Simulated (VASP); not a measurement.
# Mg₃Sb₂: optical spectrum of independent particles, by functional and spin-orbit coupling

Mg₃Sb₂, P-3m1 (no. 164), 5 atoms in the cell.

| Functional | Spin-orbit coupling | ε at zero frequency, electronic | Direct gap on the mesh (eV) | Time (s) |
|---|---|---|---|---|
| PBE | no | 15.90 | 1.17 | 10 |
| LDA | no | 16.58 | 1.05 | 8.7 |
| PBEsol | no | 16.09 | 1.12 | 10 |
| r2SCAN | no | 11.83 | 1.80 | 51 |
| TB-mBJ | no | 11.70 | 1.79 | 51 |
| RPBE | no | 15.20 | 1.26 | 10 |
| PBE | yes | 16.16 | 1.04 | 54 |
| TB-mBJ | yes | 11.80 | 1.66 | 240 |

Limits: rows 1, 2, 3, 4, 5, 6: spin-orbit coupling is left out, which can matter with atoms this heavy; the pull between electron and hole is left out; rows 1, 2, 3, 4, 6, 7: the onset follows the functional's gap, which semilocal functionals usually make too small; ε and the spectrum are means over the tensor's diagonal, which can differ by direction here.

## Input of the first row

INCAR:
```
SYSTEM = Mg3Sb2
PREC = Accurate
ENCUT = 230
ISMEAR = 0
SIGMA = 0.02
EDIFF = 1E-7
LASPH = .True.
KPAR = 4
LWAVE = .True.
LCHARG = .False.
LOPTICS = .True.
ALGO = Normal
NBANDS = 36
NEDOS = 2000
CSHIFT = 0.1
GGA = PE
```

KPOINTS:
```
k-points
0
Gamma
  8 8 6
```

POSCAR:
```
Mg3Sb2
1.0
    4.5820000000      0.0000000000      0.0000000000
   -2.2910000000      3.9681284001      0.0000000000
    0.0000000000      0.0000000000      7.2440000000
Sb Mg
2 3
Direct
    0.6666666667      0.3333333333      0.7650000000
    0.3333333333      0.6666666667      0.2350000000
    0.0000000000      0.0000000000      0.0000000000
    0.6666666667      0.3333333333      0.3700000000
    0.3333333333      0.6666666667      0.6300000000
```

Commands:
```
cat potpaw_PBE.64/Sb/POTCAR potpaw_PBE.64/Mg/POTCAR > POTCAR
mpirun -np 4 vasp_std > vasp.out
```

Changes of row 7 against the first:
```
- NBANDS = 36
+ NBANDS = 72
+ LSORBIT = True
+ MAGMOM = 15*0
+ GGA_COMPAT = False
- mpirun -np 4 vasp_std > vasp.out
+ mpirun -np 4 vasp_ncl > vasp.out
```

VASP 6.6.1 took 10 s on 4 cores (Intel Xeon 6975P-C (Granite Rapids)), a shared host.
